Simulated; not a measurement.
# SiC (Moissanite 3C) (F-43m): single point with PBE

Aim: the single point of SiC (Moissanite 3C) with PBE.

All numbers are computed with an electronic-structure code; they aren't measurements. Logs are shortened: lines on timing, memory, paths and dates and some standing lists are left out, and cuts for length are marked.

**The experiment to reproduce.**

From “Insight into the structural, elastic and electronic properties of a new orthorhombic 6O-SiC polytype”, 2020, pmc:7200658, for a bulk crystal of SiC: band gap 2.4 eV (indirect).

The runs below are set against these values where they give the same quantity.

### 1 The structure

It takes space group F-43m (No. 216, cubic). Conventional cell: a = 4.358 Å, b = 4.358 Å, c = 4.358 Å, α = 90.00°, β = 90.00°, γ = 90.00°. Si (site symmetry -43m) has 4 C at 1.89 Å as nearest neighbours. C (site symmetry -43m) has 4 Si at 1.89 Å as nearest neighbours.

### 2 Single point, PBE

File input.yaml:

```yaml
crystal:
  lattice:
    - [0.0, 2.179, 2.179]
    - [2.179, 0.0, 2.179]
    - [2.179, 2.179, 0.0]
  atoms:
    - { symbol: Si, position: [0.0, 0.0, 0.0] }
    - { symbol: C, position: [0.75, 0.75, 0.75] }
hamiltonian:
  xc: pbe
  pseudopotentials: { kind: paw }
kpoints:
  mp_grid: { grid: [14, 14, 14] }
scf:
  occupations: { method: fermi_dirac, width: 0.05 }
output:
  forces: true
  stress: true
  eigenvalues: true
```

Potentials or basis: built-in PAW.

On the command line:

```console
> dft run input.yaml --threads 2 --pin off --max-ram 5120MiB --backend cpu --events-out ev --progress --plain --runs-dir out
```

The program printed:

```text
Warning: RAYON_NUM_THREADS=2 ignored (pool sized by the plan → 2); use --threads N
Engine: dft, x86_64-unknown-linux-gnu
Pseudopotentials: kind: paw
Pseudopotential: Si, paw, valence charge 4, recommended cutoff 420 eV (normal), Si.paw
Pseudopotential: C, paw, valence charge 4, recommended cutoff 420 eV (normal), C.paw
Functional definition: PBE
  parameter kappa = 0.804
  parameter beta = 0.06672455060314922
  exchange = pbe_x(kappa = kappa, mu = beta*pi^2/3)
  correlation = pbe_c(beta = beta)
Crystal: 2 atoms, lattice volume = 20.692 Å³
Basis set: ecut = 420 eV, 411 PW (Γ), exchange–correlation on 48×48×48 points (8 copies of the dense FFT grid, shifted against one another)
Bands: 8, of which v1, the nominal top of the filled ones, is band 4 counted from 1 (3 counted from 0)
Symmetry: 24 space group operations
Space group: F-43m (ITA 216), of the structure as read, at distance tolerance 2.7e-5 Å
k-points: 104 of 2744 (time reversal used)
Non-local potential: Si, projectors of the file, l = 0: 2, l = 1: 2, l = 2: 2
Non-local potential: C, projectors of the file, l = 0: 2, l = 1: 2, l = 2: 1
PAW form: soft (Blöchl's): semilocal exchange-correlation on the pseudo side does not see the compensation charge
PAW one-centre angular grid: Si, 110 points (default); XC on 64 Gauss nodes
PAW one-centre angular grid: C, 110 points (default); XC on 64 Gauss nodes
Initial density: superposition of atomic densities (neutral atoms: chi_scale 0, normalization atom), corrected by the library's trained network
Initial wavefunctions: pseudopotential atomic-orbital guess
Functional: x = pbe(κ = 0.804, μ = 0.2195149727645171), c = pbe(β = 0.06672455060314922)
SCF iter   1: F=—  HF=-887.157138 eV  |F-HF|=—  |Δ(HF+E_count)|=         —  Δρ=2.27e-3  dr2=1.10e-3  ethr=1.77e-3  ⟨swp⟩=5.5  Hψ=6807  notcnv=0
preconditioner: auto → none  [insulator: Δε(μ)=1.336 eV  Ē_g=14.040 eV  σ=0.050 eV  W_gap=1.00  n_scr=0 (ndim 8)  ℏωp=23.1 eV  f_vac=0.000  D(μ)=0.00/eV (n_scr^D=0)  ε∞_Penn≈3.7]
SCF iter   2: F=—  HF=-887.157079 eV  |F-HF|=—  |Δ(HF+E_count)|=   5.92e-5  Δρ=8.48e-4  dr2=9.29e-5  ethr=1.37e-5  ⟨swp⟩=2.0  Hψ=1959  notcnv=0
SCF iter   3: F=—  HF=-887.157090 eV  |F-HF|=—  |Δ(HF+E_count)|=   1.17e-5  Δρ=3.62e-4  dr2=6.77e-6  ethr=1.16e-6  ⟨swp⟩=2.7  Hψ=1234  notcnv=0
SCF iter   4: F=—  HF=-887.157117 eV  |F-HF|=—  |Δ(HF+E_count)|=   2.65e-5  Δρ=4.07e-5  dr2=3.06e-7  ethr=8.46e-8  ⟨swp⟩=2.1  Hψ=1219  notcnv=0
iter 5 did not close the SCF: its close was put off for the readings that it lacked (scf_convergence_deferred on its scf_iter line)
SCF iter   5: F=-887.157117 eV  HF=-887.157117 eV  |F-HF|=7.71e-10  |Δ(HF+E_count)|=   1.30e-7  Δρ=3.20e-6  dr2=1.51e-9  ethr=3.82e-9  ⟨swp⟩=2.1  Hψ=1223  notcnv=0
SCF iter   6: F=-887.157117 eV  HF=-887.157117 eV  |F-HF|=4.00e-11  |Δ(HF+E_count)|=   1.33e-9  Δρ=4.89e-7  dr2=3.41e-11  ethr=1.89e-11  ⟨swp⟩=1.4  Hψ=2538  notcnv=0
SCF 1 converged in 6 iterations: F = -887.157117 eV  dr2 = 3.41e-11
SCF converged after 6 iterations
Free energy (F): -887.157117 eV
Harris-Foulkes:  -887.157117 eV  (|F-HF|=4.00e-11)
Internal energy: -887.157117 eV  (E = F + TS)
E sigma→0 (E₀):  -887.157117 eV
Fermi energy:    10.198756 eV
--- Per-component energies (eV) ---
  E_band       = 28.693539
  E_kinetic    = 135.722178
  E_local      = -104.406703  (includes V_loc(G=0)·N_el)
  E_nonlocal   = 51.849346
  E_hartree    = 32.056284
  E_xc         = -105.503218
  E_vxc        = -109.369831  (∫ρ·V_xc dr)
  E_paw        = -612.091235  (= ΣΔE_a)
  E_vpaw       = -9.213992  (= ΣTr[D̂ρ^β])
  E_aug_tail   = 0.000011  (compensation charges beyond the density's cutoff)
  E_ewald      = -284.783780
  E_smearing   = -0.000000  (= −TS)
  E_closure    = 0.000000  (closes the sum)
  Σ components = -887.157117   (vs F -887.157117, Δ=0.00e0)
--- Forces (eV/Å), atoms counted from 1 ---
  atom   1  Si    -0.00000000     0.00000000     0.00000000
  atom   2  C      0.00000000    -0.00000000     0.00000000
  max |Σ_I F_I| component: 1.48e-16 eV/Å
--- Stress (GPa, compression-positive) ---
        3.268517      -0.000000       0.000000
        0.000000       3.268517       0.000000
       -0.000000       0.000000       3.268517
  P = ⅓ Tr σ = 3.2685 GPa (32.685 kbar)
--- Band table (eV; the first three rows and the last of 104) ---
  k-point 0: bands = ["-5.9244", "9.4794", "9.4794", "9.4794", "15.6931", "16.7892", "16.7892", "16.7892"]
  k-point 1: bands = ["-5.8245", "8.9325", "9.4088", "9.4088", "15.9025", "16.8793", "16.9212", "16.9212"]
  k-point 2: bands = ["-5.5270", "7.6270", "9.2256", "9.2256", "15.8972", "17.2161", "17.2161", "17.5192"]
  k-point 103: bands = ["-0.6875", "2.3962", "4.5945", "4.8533", "14.4027", "17.9664", "19.2353", "20.2353"]
```

Run time: 0.85 s. Hardware: 2 threads of AMD EPYC 7B13 (Zen 3), shared host; peak memory 0.36 GiB.

What came out:

```
Free energy            : -887.1571 eV
Pressure               : 3.3 GPa
Band gap on the k mesh : 1.36 eV, indirect (least direct gap 4.55 eV)
```

Levels at points of the mesh, in eV from the valence-band top:
| k point | band 1 | band 2 | band 3 | band 4 | band 5 | band 6 | band 7 | band 8 |
| --- | --- | --- | --- | --- | --- | --- | --- | --- |
| (0.00, 0.00, 0.00) | -15.40 | 0.00 | 0.00 | 0.00 | 6.21 | 7.31 | 7.31 | 7.31 |
| (0.00, 0.00, -0.50) | -11.84 | -8.53 | -1.05 | -1.05 | 5.43 | 7.23 | 7.23 | 10.04 |
| (0.00, -0.50, -0.50) | -10.38 | -7.80 | -3.19 | -3.19 | 1.36 | 4.33 | 14.02 | 14.02 |

### 3 Comparison with measurements

Step 2. Against the measured gap of SiC, 2.4 eV (indirect; quoted in “Insight into the structural, elastic and electronic properties of a new orthorhombic 6O-SiC polytype”, 2020, pmc:7200658), the calculated 1.36 eV is off by -1.04 eV. The value is that of PBE on a finite k mesh, which can miss the band edges, without temperature or zero-point motion. Semilocal functionals fall short of measured gaps as a rule.
